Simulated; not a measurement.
**Migration of B in TaN**

Theory: DFT PBE, scalar-relativistic, plane waves, PAW. (420 eV cutoff, 4×5×5 k-mesh, shifted by half a step, Gaussian smearing of 0.10 eV, no spin polarisation)

Host crystal, relaxed:

```xyz
2
Lattice="2.9502 0.0000 0.0000 -1.4751 2.5549 0.0000 0.0000 0.0000 2.8978" Properties=species:S:1:pos:R:3 pbc="T T T"
Ta    0.0000    1.7033    1.4489
N     0.0000    0.0000    0.0000
```

In a supercell of 16 host sites, interstitial B hops to an equivalent place, moving 1.13 Å between the relaxed ends. Climbing-image nudged elastic band at fixed cell with images 0 (start) to 4 (end), the path measured over all atoms, converged to 0.05 eV/Å; the order of the saddle wasn't checked, and the small cell leaves errors of about a tenth of an eV.

Supercell rows in host cell vectors: 0 0 2; -2 -2 0; 2 0 0. B was set at (0.167, 0.083, 0.500) of the host cell.

At the relaxed start B has 1 N at 1.38 Å.

A cell with an odd number of electrons and no spin polarisation is a metal by construction and may be lower with spin. Spin-orbit coupling is left out, which matters for the bands and energies of heavy elements.

Q: How high is the barrier, and where does the atom pass?

A: 0.00 eV at image 0, where B has 1 N at 1.38 Å. An image lies below the start, so the start isn't the lowest place along this path.

Cost: 1 run of about 40 core-minutes, on Oxide Virtual Turin-like Processor (Zen 5) (shared hosts).